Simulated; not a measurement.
Input, command and steps of a relaxation.

```yaml
crystal:
  lattice:
    - [5.2206621963, 0.0, 0.0]
    - [-2.6103310981, 4.5212260866, 0.0]
    - [0.0, 0.0, 4.0045468691]
  atoms:
    - { symbol: Ca, position: [0.0, 0.0, 0.0] }
    - { symbol: Cu, position: [0.3333333333, 0.6666666667, 0.0] }
    - { symbol: Cu, position: [0.6666666667, 0.3333333333, 0.0] }
    - { symbol: Cu, position: [0.5, 0.0, 0.5] }
    - { symbol: Cu, position: [0.5, 0.5, 0.5] }
    - { symbol: Cu, position: [0.0, 0.5, 0.5] }
basis:
  ecutwfc: 420
kpoints:
  mp_grid: { grid: [12, 12, 10] }
hamiltonian:
  xc: pbe
scf:
  occupations: { method: gaussian, width: 0.1 }
output:
  forces: true
  stress: true
  eigenvalues: true
relax:
  adjacent_minimum: "off"
  f_tol: 0.008
  max_steps: 40
  cell: { stress_tol: 0.015, fix: [a, b, gamma] }
```

```bash
dft run input.yaml --threads 1 --pin off --max-ram 2560MiB --backend cpu --events-out ev --progress --plain --runs-dir out
```

Theory: DFT PBE, scalar-relativistic, plane waves, PAW.

Of 4 frames 3 are shown, positions in Å and forces in eV/Å; the SCF threshold varies from step to step. Steps run on the plane waves of an earlier cell, with a Pulay correction in the pressure. The basis is chosen afresh for the last frame, the zero of the energies, and at times for earlier ones too; energy and pressure step there, also at an unchanged geometry.

```xyz
6
Lattice="5.2207 0.0000 0.0000 -2.6103 4.5212 0.0000 0.0000 0.0000 4.0045" Properties=species:S:1:pos:R:3:forces:R:3 pbc="T T T" step=1 free_energy_over_end_meV_per_atom=0.03 pressure_GPa=-2.03
Ca    0.0000    0.0000    0.0000    0.0000    0.0000    0.0000
Cu    0.0000    3.0142    0.0000    0.0000    0.0000    0.0000
Cu    2.6103    1.5071    0.0000    0.0000    0.0000    0.0000
Cu    2.6103    0.0000    2.0023    0.0000    0.0000    0.0000
Cu    1.3052    2.2606    2.0023    0.0000    0.0000    0.0000
Cu   -1.3052    2.2606    2.0023    0.0000    0.0000    0.0000
6
Lattice="5.2207 0.0000 0.0000 -2.6103 4.5212 0.0000 0.0000 0.0000 4.0009" Properties=species:S:1:pos:R:3:forces:R:3 pbc="T T T" step=2 free_energy_over_end_meV_per_atom=0.00 pressure_GPa=-1.94
Ca    0.0000    0.0000    0.0000    0.0000    0.0000    0.0000
Cu    0.0000    3.0142    0.0000    0.0000    0.0000    0.0000
Cu    2.6103    1.5071    0.0000    0.0000    0.0000    0.0000
Cu    2.6103    0.0000    2.0004    0.0000    0.0000    0.0000
Cu    1.3052    2.2606    2.0004    0.0000    0.0000    0.0000
Cu   -1.3052    2.2606    2.0004    0.0000    0.0000    0.0000
6
Lattice="5.2207 0.0000 0.0000 -2.6103 4.5212 0.0000 0.0000 0.0000 3.9970" Properties=species:S:1:pos:R:3:forces:R:3 pbc="T T T" step=4 free_energy_over_end_meV_per_atom=0.00 pressure_GPa=-1.85
Ca    0.0000    0.0000    0.0000    0.0000    0.0000    0.0000
Cu    0.0000    3.0142    0.0000    0.0000    0.0000    0.0000
Cu    2.6103    1.5071    0.0000    0.0000    0.0000    0.0000
Cu    2.6103    0.0000    1.9985    0.0000    0.0000    0.0000
Cu    1.3052    2.2606    1.9985    0.0000    0.0000    0.0000
Cu   -1.3052    2.2606    1.9985    0.0000    0.0000    0.0000
```

Time: 3.4 min on 1 thread of AMD EPYC 7R43 64-Core Processor (Zen 3), with other jobs on the host, peak memory 0.76 GiB.